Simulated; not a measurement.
MnO2:

```
Mn O
1.0
     2.85658    0.00000    0.00000
    -1.42829    2.47387    0.00000
     0.00000    0.00000    4.60137
Mn O
1 2
Direct
  0.00000 0.00000 0.50000
  0.33333 0.66667 0.70629
  0.66667 0.33333 0.29371
```

Measurements of this composition are mostly on another form, of space group No. 136.

Base run:

* Program: an electronic-structure code
* Functional: r2SCAN
* Potentials or basis: all-electron LAPW, scalar-relativistic
* Cutoff: 418 eV
* Density cutoff: 1672 eV
* Basis error allowed: 0.002 eV/atom
* k mesh: 11 × 11 × 6
* Occupations: fermi-dirac, width 0.05 eV
* Spin: collinear spin, ferromagnetic start
* Starting moments: [4.0, 0.0, 0.0] μB

Its results: band gap on the k mesh 1.96 eV, indirect (least direct gap 2.05 eV); pressure -0.9 GPa; net moment 3.00 μB per cell; site moments Mn +2.81; O +0.02 μB; largest force 0.089 eV/Å.

Question: The run is repeated on the same cell with these changes: functional from r2SCAN to PBEsol. What comes out?

Answer: Band gap on the k mesh 0.75 eV, indirect (least direct gap 0.80 eV); pressure -2.1 GPa; net moment 3.00 μB per cell; site moments Mn +2.72; O +0.05 μB; largest force 0.161 eV/Å.

r2SCAN gives the wider gap, since meta-GGAs in the generalised Kohn-Sham scheme recover part of the derivative discontinuity.

Caveats: a cell with one magnetic atom can't hold antiferromagnetic order, which such compounds often take.

Not every run made on this cell is shown here.

Wall time of the runs with 3 atoms in the input: PBEsol band structure, 1.7 min; r2SCAN band structure, 2 min. They ran on 4 threads of Intel Xeon at 2.5 GHz (Skylake/Cascade Lake). Launch command: `dft run input.yaml --threads 4 --pin off --max-ram 12288MiB --backend cpu --events-out ev --progress --plain --runs-dir out`. Each time covers all that its run computed. The hosts were shared, and the program was a development build.
